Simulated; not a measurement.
Runs of the program on YbNi2. The structure is cubic, space group Fd-3m (No. 227). The conventional cell has a = 7.099 Å, b = 7.099 Å, c = 7.099 Å, α = 90.00°, β = 90.00°, γ = 90.00°. Yb (site symmetry -43m) is surrounded by 12 Ni at 2.94 Å and 4 Yb at 3.07 Å. Ni (site symmetry -3m) has 6 Ni at 2.51 Å as nearest neighbours.

```tsv
spin	fixed moment (μB)	k mesh	gap on the mesh (eV)	pressure (GPa)	moment (μB)
collinear, program default start	0.0	6 × 6 × 6	-	1.9	0.00
off	-	7 × 7 × 7	none	2.0	-
collinear, ferromagnetic start	4.5	6 × 6 × 6	-	(b)	4.50
collinear, ferromagnetic start	3.0	6 × 6 × 6	-	3.3	3.00
collinear, ferromagnetic start	7.5	6 × 6 × 6	-	9.2	7.50
collinear, ferromagnetic start	-	7 × 7 × 7	none	2.0	0.00
collinear, ferromagnetic start	6.0	6 × 6 × 6	-	7.4	6.00
collinear, ferromagnetic start	12.0	6 × 6 × 6	-	16.4	12.00
collinear, ferromagnetic start	1.5	6 × 6 × 6	-	(c)	1.50
collinear, ferromagnetic start	9.0	6 × 6 × 6	-	(a)	9.00
```

Alike in all rows: task single point; level PBE; potentials or basis built-in PAW; cell as given; cutoff (eV) 420; smearing fermi-dirac 0.05 eV.

**Question.** Fill in the values left out.

**Answer.** (a) 11.4; (b) 4.9; (c) 2.2.

Caveats: without U or exact exchange the f levels are misplaced, which can close gaps and shift moments and volumes; spin-orbit coupling is left out, which moves the levels of the heavy elements (some runs); the total moment is fixed, so each spin has its own Fermi level (some runs); the thresholds are loose for stress (some runs); the starting moments weren't kept (some runs).

A k mesh can miss the band edges, and the runs leave out spin-orbit coupling on Yb.

A gap of «none» marks a metal or a gap under the smearing width.

Run times: 10 timed runs behind this (PBE single point; inputs of 6 atoms) took 5.7 to 31 s of wall time each (median 20 s), on 2 threads of AMD EPYC 7R43 (Zen 3) or Arm Neoverse V1. Launch command: `dft run input.yaml --threads 2 --pin off --max-ram 5632MiB --backend cpu --events-out ev --progress --plain --runs-dir out`. The hosts were shared, so the times are rough. The program was a development build.
